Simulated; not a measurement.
K2ZnH4: K-39 NMR of the central transition

Cell: a Materials Project structure (computed, not necessarily an observed phase), taken as it stands.

Space group Pnma (No. 62); a = 7.7273, b = 5.7802, c = 10.1879 Å.

```csv
site,Wyckoff,site symmetry,x,y,z
K1,4c,.m.,0.6593,0.2500,0.0916
K5,4c,.m.,0.9864,0.2500,0.8127
Zn,4c,.m.,0.7356,0.2500,0.4182
H13,8d,1,0.8125,0.4820,0.3457
H21,4c,.m.,0.5242,0.2500,0.4123
H25,4c,.m.,0.3077,0.2500,0.9291
```

One atom of each set is listed.

Level of theory: DFT, r2SCAN, plane waves and PAW, scalar-relativistic, 500 eV cutoff, Γ-centred 4×5×3 k-points, Fermi–Dirac smearing 0.02 eV.

K-39 has I = 3/2 and Q = 60.30 mb (Pyykkö 2018); at 16.4 T its Larmor frequency is ν₀ = 32.6 MHz. Only the quadrupole interaction is simulated: positions count from each site's isotropic chemical shift, and J coupling is left out, as are shift anisotropy and dipolar coupling, which fast spinning averages.

Question: Simulate the second-order pattern (fast magic-angle spinning, Gaussian broadening 0.03 kHz) of site K5 (9 H at 2.72–3.06 Å).

Answer: The calculation gives C_Q = -0.812 MHz and η = 0.89, so ν_Q = 0.406 MHz and the centre of gravity lies at -19.5 ppm (-0.637 kHz).

offset (kHz), height and a bar:
```
   -1.506          0 
   -1.455          0 
   -1.403          7 ##
   -1.352         14 ####
   -1.301         18 #####
   -1.249         19 ######
   -1.198         20 ######
   -1.147         21 ######
   -1.095         22 #######
   -1.044         23 #######
   -0.993         25 #######
   -0.941         26 ########
   -0.890         29 #########
   -0.839         33 ##########
   -0.787         65 ####################
   -0.736        100 ##############################
   -0.685         97 #############################
   -0.633         95 ############################
   -0.582         68 ####################
   -0.531         56 #################
   -0.479         49 ###############
   -0.428         44 #############
   -0.377         41 ############
   -0.325         38 ###########
   -0.274         35 ###########
   -0.223         33 ##########
   -0.171         31 #########
   -0.120         30 #########
   -0.069         28 ########
   -0.017         21 ######
    0.034          1 
    0.085          0
```

Cost: the run behind this (28 atoms in its input) took 46 s of wall time on one thread of AMD EPYC 9R45 (Zen 5). Command: `dft run input.yaml --threads 1 --pin off --max-ram 2560MiB --backend cpu --events-out ev --progress --plain --runs-dir out`. The host was shared with other jobs. The program was a development build.
